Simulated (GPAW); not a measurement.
Set up this calculation in GPAW 26.7.0, as an ASE script.

```yaml
Task: relaxation of cell and atoms
Functional: revTPSS
Potentials_or_basis: GPAW PAW data sets (gpaw-data 1.2.1)
Cutoff: 800 eV
Basis: pw
k_mesh: 6 × 6 × 3
Occupations: fermi-dirac, width 0.05 eV
Spin: no spin polarisation
Target_pressure: -1 GPa
Eigensolver: davidson
Maxiter: 150
Optimizer: BFGS
Fmax: 0.01 eV/Å
Max_steps: 100
Target_pressure: -1 GPa
Convergence: density=1e-06 energy=1e-06 eigenstates=1e-10
```

The structure of ZnO (zincite) lies in ZnO.xyz:

```xyz
4
Lattice="3.2493080000 0.0000000000 0.0000000000 -1.6246540000 2.8139832727 0.0000000000 0.0000000000 0.0000000000 5.2057090000" Properties=species:S:1:pos:R:3 pbc="T T T"
Zn     1.6246540002      0.9379944241      0.0000000000
Zn    -0.0000000002      1.8759888486      2.6028545000
O     -0.0000000002      1.8759888486      4.5758702681
O      1.6246540002      0.9379944241      1.9730157681
```

The input as run:

run.py

```python
from ase.filters import FrechetCellFilter
from ase.io import read, write
from ase.optimize import BFGS
from ase.units import GPa
from gpaw import GPAW, PW

atoms = read('ZnO.xyz')

calc = GPAW(mode=PW(800),
            xc='MGGA_X_REVTPSS+MGGA_C_REVTPSS',
            kpts={'size': (6, 6, 3), 'gamma': True},
            occupations={'name': 'fermi-dirac', 'width': 0.05},
            nbands=31,
            convergence={'density': 1e-06, 'energy': 1e-06, 'eigenstates': 1e-10},
            eigensolver='davidson',
            maxiter=150,
            txt='gpaw.txt')
atoms.calc = calc
opt = BFGS(FrechetCellFilter(atoms, scalar_pressure=-1 * GPa), trajectory='relax.traj', logfile='-')
done = opt.run(fmax=0.01, steps=100)
calc.write('gs.gpw')
write('result.traj', atoms)
print('Converged:', done)
print('Cell:', atoms.cell.cellpar().round(4))
print('Volume:', round(atoms.get_volume(), 4))
print(atoms.get_scaled_positions().round(5))
```

Potentials or basis: GPAW PAW data sets (gpaw-data 1.2.1), pw.

Launch:

```bash
$ OMP_NUM_THREADS=1 python run.py
```

It gave:

```
Relaxed volume                                         : 12.21 Å³/atom
Relaxed cell                                           : a = 3.276 Å, b = 3.276 Å, c = 5.256 Å, α = 90.00°, β = 90.00°, γ = 120.00°
Space group after relaxing (to 0.05 Å)                 : P6_3mc (No. 186)
Energy change on relaxing (the enthalpy is what falls) : -1.7 meV/atom
Ionic steps                                            : 6
Pressure after relaxing                                : -1.1 GPa
Largest force after relaxing                           : 0.007 eV/Å
Band gap on the k mesh                                 : 0.56 eV, direct
```

Caveat: the k mesh is coarse; the real-space grid changes only in steps as the cell moves; the PAW data sets were made with another functional, which shifts forces and pressure a little.

It took 6.9 min on 1 thread of Intel(R) Xeon(R) 6975P-C (Granite Rapids), with other jobs on the host, peak memory 0.64 GiB.
